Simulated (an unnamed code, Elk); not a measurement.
**Volume dependence in PbS by APW+lo**

```yaml
crystal:
  lattice:
    - [0.00000, 2.96500, 2.96500]
    - [2.96500, 0.00000, 2.96500]
    - [2.96500, 2.96500, 0.00000]
  atoms:
    - { symbol: Pb, position: [0.00000, 0.00000, 0.00000] }
    - { symbol: S, position: [0.50000, 0.50000, 0.50000] }
```

Atoms are numbered in the order listed.

The conventional cell has a = 5.930 Å, b = 5.930 Å, c = 5.930 Å, α = 90.00°, β = 90.00°, γ = 90.00°. Pb (atom 1) has 6 S at 2.96 Å as nearest neighbours. Around S (atom 2) lie 6 Pb at 2.96 Å.

The cell is COD entry 9000001, as deposited and not checked against the literature; nothing was relaxed.

No spin–orbit coupling, which matters for the heavy atoms here.

The calculation used Elk 11.2.3 with local patches, DFT, PBE, all-electron APW+lo, Dirac cores, scalar-relativistic bands.

The runs use a Γ-centred 8×8×8 k mesh, Fermi–Dirac smearing of 0.0272 eV, R·Kmax = 8 on the mean sphere radius, lmax = 10, no spin polarisation; local orbitals for empty d or f shells were added to the species files; the unnamed code's LAPW agrees with Elk's plain run of this crystal within 0.15 eV in the gap (where the two part, Elk's levels and gaps are left out).

Sphere radii are held at Pb 2.80, S 2.20 bohr in all runs.

```tsv
run	gap on the k mesh (eV)	sphere charge Pb1 (e)	sphere charge S2 (e)
V/V(cell) = 0.94	0.11	80.261	14.507
V/V(cell) = 0.96	0.20	80.237	14.496
V/V(cell) = 0.98	0.28	80.214	14.485
V/V(cell) = 0.99	0.32	80.203	14.480
V/V(cell) = 1	0.36	80.192	14.475
V/V(cell) = 1.01	0.40	80.182	14.470
V/V(cell) = 1.02	0.43	80.172	14.465
V/V(cell) = 1.04	0.50	80.154	14.456
V/V(cell) = 1.06	0.56	80.136	14.447
```

Wall-clock times with 2 atoms in the input: unnamed code, 18 s, on one thread of Arm Neoverse N1 or Intel Xeon 6975P-C (Granite Rapids), where recorded. The times give a sense of scale. Some hosts were shared, so the times are rough. The unnamed code was a development build.
